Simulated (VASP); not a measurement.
Crystal: GaP.

```xyz
4
Lattice="3.8417 0.0000 0.0000 -1.9209 3.3270 0.0000 0.0000 0.0000 6.3329" Properties=species:S:1:pos:R:3 pbc="T T T"
Ga    0.0000    2.2180    0.0003
Ga    1.9209    1.1090    3.1668
P     0.0000    2.2180    2.3682
P     1.9209    1.1090    5.5346
```

Measurements of this composition are mostly on another form, of space group No. 216.

* Program: VASP 6.6.1
* Task: relaxation of cell and atoms
* Functional: PBE
* Potentials or basis: VASP PAW PBE potentials, release 64 (Ga_d_GW, P_GW)
* Cutoff: 680 eV
* k mesh: 8 × 8 × 4
* Occupations: fermi-dirac, width 0.05 eV
* Spin: no spin polarisation

At the start: pressure 2.2 GPa; volume 20.24 Å³/atom.

Q: How do energy, volume and symmetry change on relaxing?

A: Over 8 steps the energy falls by 4.7 meV/atom and the volume is 20.85 Å³/atom (+3.0 %); space group P6_3mc (No. 186, to 0.05 Å).

Step by step:
| step | energy change (eV) | largest force (eV/Å) | pressure (GPa) | volume (Å³) |
| --- | --- | --- | --- | --- |
| 1 | 0.0000 | 0.0032 | 2.21 | 80.94 |
| 2 | -0.0167 | 0.0143 | -0.79 | 84.26 |
| 3 | -0.0188 | 0.0103 | -0.41 | 83.50 |
| 4 | -0.0185 | 0.0084 | 0.21 | 83.08 |
| 5 | -0.0187 | 0.0092 | 0.25 | 83.22 |
| 6 | -0.0188 | 0.0097 | 0.08 | 83.36 |
| 7 | -0.0188 | 0.0100 | -0.01 | 83.41 |
| 8 | -0.0188 | 0.0005 | 0.01 | 83.41 |

Final structure:
```cif
data_structure
_symmetry_space_group_name_H-M 'P 1'
_symmetry_Int_Tables_number 1
_cell_length_a 3.8807
_cell_length_b 3.8807
_cell_length_c 6.3953
_cell_angle_alpha 90.000
_cell_angle_beta 90.000
_cell_angle_gamma 120.000
_cell_volume 83.41
loop_
_atom_site_label
_atom_site_type_symbol
_atom_site_fract_x
_atom_site_fract_y
_atom_site_fract_z
_atom_site_occupancy
Ga1 Ga 0.33333 0.66667 0.00000 1
Ga2 Ga 0.66667 0.33333 0.50000 1
P1 P 0.33333 0.66667 0.37400 1
P2 P 0.66667 0.33333 0.87400 1
```

The PBE cell relaxation behind this (4 atoms in its input) took 6.5 min (wall time) on one MPI rank of Intel Xeon Platinum 8559C (Emerald Rapids). The command was `mpirun -np 1 vasp_std > vasp.out`. The host was shared, so the time is rough.
